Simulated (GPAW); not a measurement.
Crystal: TaSe2.

```
Ta Se
1.0
     3.50985    0.00000    0.00000
    -1.75492    3.03962    0.00000
     0.00000    0.00000    6.59960
Ta Se
1 2
Direct
  0.00000 0.00000 0.00000
  0.33333 0.66667 0.24661
  0.66667 0.33333 0.75339
```

The cell is a database's computed one.

* Program: GPAW 26.7.0
* Task: relaxation of cell and atoms
* Functional: MS2
* Potentials or basis: GPAW PAW data sets (gpaw-data 1.2.1)
* Cutoff: 600 eV
* Basis: pw
* k mesh: 6 × 6 × 3
* Occupations: fermi-dirac, width 0.05 eV
* Spin: no spin polarisation

At the start: pressure -1.6 GPa; volume 23.47 Å³/atom.

Q: How do energy, volume and symmetry change on relaxing?

A: Over 13 steps the energy falls by 4.4 meV/atom and the volume is 22.41 Å³/atom (-4.5 %); space group P-3m1 (No. 164, to 0.05 Å).

Step by step:
| step | energy change (eV) | largest force (eV/Å) | pressure (GPa) | volume (Å³) |
| --- | --- | --- | --- | --- |
| 1 | 0.0000 | 0.0401 | -1.57 | 70.41 |
| 2 | -0.0024 | 0.0094 | -1.20 | 70.18 |
| 3 | -0.0075 | 0.1695 | 0.13 | 69.26 |
| 4 | -0.0088 | 0.1665 | 0.27 | 69.05 |
| 5 | -0.0116 | 0.0668 | 0.23 | 68.49 |
| 6 | -0.0118 | 0.0261 | 0.02 | 68.51 |
| 7 | -0.0119 | 0.0105 | -0.08 | 68.54 |
| 8 | -0.0119 | 0.0011 | -0.14 | 68.55 |
| 9 | -0.0121 | 0.0168 | -0.27 | 68.51 |
| 10 | -0.0124 | 0.0398 | -0.41 | 68.33 |
| 11 | -0.0128 | 0.0531 | -0.45 | 67.92 |
| 12 | -0.0132 | 0.0401 | -0.30 | 67.42 |
| 13 | -0.0133 | 0.0138 | -0.09 | 67.22 |

Final structure:
```
Ta Se
1.0
     3.46171    0.00000    0.00000
    -1.73085    2.99793    0.00000
     0.00000    0.00000    6.47688
Ta Se
1 2
Direct
  0.00000 0.00000 0.00000
  0.33333 0.66667 0.25435
  0.66667 0.33333 0.74565
```

Caveat: the real-space grid changes only in steps as the cell moves; the PAW data sets were made with another functional, which shifts forces and pressure a little.

Run time: the MS2 cell relaxation behind this (3 atoms in its input) took 10 min of wall time on one thread of AMD EPYC 7B13 (Zen 3). The host was shared with other jobs, which can slow a run.
